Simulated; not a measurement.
Density of states of Ti₃Sn (Cmcm, a = 5.776 Å, b = 10.511 Å, c = 4.750 Å, α = 90.00°, β = 90.00°, γ = 90.00°), in states per eV and primitive cell, averaged over bins of 0.5 eV. Theory: DFT PBE, scalar-relativistic, plane waves, PAW.

Settings: cutoff 420 eV, Γ-centred mesh 8×8×8 on the computed 8-atom cell, Gaussian smearing of 0.10 eV; no spin polarisation.

The cell is relaxed at this level. The states (both spins) are summed by tetrahedra on a 12×12×12 mesh at the self-consistent density. Energies are bin centres; the table starts no lower than −8 eV and ends at 6 eV, or lower where the solved bands end.

It is a metal at this level.

```tsv
E − E_F (eV)	total	Ti 3d	Sn 5p	Ti 4s	Sn 5s
-7.80	3.99	0.56	0.09	0.53	2.71
-7.30	0.59	0.15	0.01	0.02	0.40
-6.80	0.00	0.00	0.00	0.00	0.00
-6.30	0.00	0.00	0.00	0.00	0.00
-5.80	0.00	0.00	0.00	0.00	0.00
-5.30	0.05	0.00	0.02	0.02	0.00
-4.80	1.58	0.20	0.60	0.61	0.05
-4.30	2.98	0.51	1.27	0.90	0.11
-3.80	3.70	0.92	1.63	0.82	0.14
-3.30	2.47	0.75	1.10	0.43	0.09
-2.80	4.93	1.83	2.20	0.66	0.08
-2.30	6.22	3.27	2.27	0.51	0.02
-1.80	8.33	5.26	1.70	1.07	0.02
-1.30	3.38	2.64	0.32	0.28	0.00
-0.80	11.21	9.77	0.46	0.48	0.03
-0.30	10.31	9.11	0.43	0.23	0.05
0.20	10.93	9.98	0.44	0.13	0.02
0.70	8.57	7.86	0.31	0.13	0.03
1.20	8.71	8.05	0.12	0.21	0.04
1.70	15.12	13.96	0.18	0.30	0.15
2.20	15.75	14.62	0.21	0.38	0.14
```

The columns after the total are the main Löwdin projections on the occupied valence shells of the potentials; 3 others are left out. The rest of the total lies in those, in shells that are empty in the free atom, which aren't projected, and between the atoms.

Whether Ti3Sn exists in this form wasn't checked.

Cost: 1 run of about 5.1 core-minutes, on Arm Neoverse V2 (shared hosts).